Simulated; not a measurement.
**GaAs: the effect of functional**

GaAs:

```
CELL_PARAMETERS angstrom
2.69278 0.00000 0.00000
0.00000 5.30438 0.00000
0.00000 0.00000 2.84079
ATOMIC_POSITIONS crystal
As 0.00000 0.00000 0.00061
Ga 0.00000 0.50000 0.64939
```

Measurements of this composition are mostly on another form, of space group No. 216.

The cell isn't the ideal one: volume scaled by 1.02.

Alike in all runs:

```yaml
Program: an electronic-structure code
Task: single point
Potentials_or_basis: all-electron LAPW, scalar-relativistic
Cutoff: 255 eV (chosen from the basis error)
Basis_error_allowed: 0.001 eV/atom
k_mesh: 10 × 5 × 9
Occupations: fermi-dirac, width 0.05 eV
Spin: no spin polarisation
```

```tsv
functional	pressure (GPa)	largest force (eV/Å)
LDA	?	?
PBEsol	-4.6	0.08
r2SCAN	-3.5	0.14
```

Problem. What does the run with functional LDA give?

Solution. Pressure -6.2 GPa; largest force 0.10 eV/Å.

Wall time of the runs with 2 atoms in the input: LDA single point, 46 s; PBEsol single point, 46 s; r2SCAN single point, 53 s. They ran on one thread of Arm Neoverse V1. Each time covers all that its run computed. The hosts were shared, so the times are rough. The program was a development build.
